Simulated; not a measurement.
## Does AlGa3As4 in P3m1 form from AlAs and GaAs?

Plane-wave DFT with scalar-relativistic PAW potentials, cutoff 500 eV, Γ-centred meshes chosen by cell and gap, Gaussian smearing with energies taken to zero width. Every cell was relaxed (cell and atoms) in a run of its own, within the symmetry of its start. Functional: r2SCAN.

The ternary relaxed to P3m1, 8 atoms in the computed cell, a = 3.997 Å, c = 13.176 Å; sites (symmetry × multiplicity) Al 3m. × 1, Ga 3m. × 1 + 3m. × 1 + 3m. × 1, As 3m. × 1 + 3m. × 1 + 3m. × 1 + 3m. × 1.

Total energies hold large constants for each element; a whole number of eV per atom of each element is taken off below, which cancels in a balanced reaction.

```csv
compound,lowest structure computed,structures tried,V (Å³/atom),gap on mesh (eV),"E (eV per formula unit, common shift removed)"
AlGa3As4,P3m1,1,22.79,1.10,-3.4235
AlAs,F-43m,4,22.88,1.81,-1.2435
GaAs,F-43m,3,22.74,0.96,-0.7544
```

Q: Balance the reaction and work out its energy at 0 K.

A: The balance is AlAs + 3 GaAs → AlGa3As4. ΔE = 0.083 eV per formula unit, 10.4 meV/atom, and the volume changes by 0.1 %. This form of the ternary lies above these binaries, so at 0 K it is at best metastable, by at least this much: a few tens of meV per atom are within reach of entropy at synthesis temperatures (k_BT is 86 meV at 1000 K), though mixing entropy favours a disordered solid solution, not this ordered cell. Against the elements it is bound by 0.48 eV/atom, 47 times the size of this reaction energy: the binaries together are bound more strongly still, and stability is decided by the small difference. A lower form of a binary that wasn't tried would raise the value, and a lower form of the ternary would lower it.

Timing: 6 timed runs behind this took 3.3 s to 1.9 min of wall time each (median 26 s), on 1 to 8 threads of various AMD EPYC and Intel Xeon processors (where recorded). Launch command of the longest: `dft run input.yaml --threads 2 --pin off --max-ram 5120MiB --backend cpu --events-out ev --progress --plain --runs-dir out`. Some hosts were shared with other jobs. The program was a development build.
